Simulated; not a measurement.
## ZrO2: what each run costs

Cell: 12 atoms, space group P2_1/c, a = 5.151 Å, b = 5.212 Å, c = 5.317 Å, α = 90.00°, β = 99.23°, γ = 90.00°.

All runs are DFT with the program on 1 thread of AMD EPYC 9R14 (Zen 4) (x86_64; 16 cores open to the job, memory cap 3.0 GiB, no GPU), a shared host.

Q: Rank the runs by wall time, shortest first.
A. single point at relaxed positions, r2SCAN, gradients read without the response of the cores, 500 eV, 5×5×5 k-points, smearing 0.02 eV
B. relaxation of the ions, PBE, gradients read without the response of the cores, 420 eV, 5×5×5 k-points, smearing 0.02 eV
C. single point, PBE, gradients read without the response of the cores, 420 eV, 5×5×5 k-points, smearing 0.02 eV

A: C (12 s, 0.58 GiB), A (25 s, 0.87 GiB), B (43 s, 0.62 GiB).
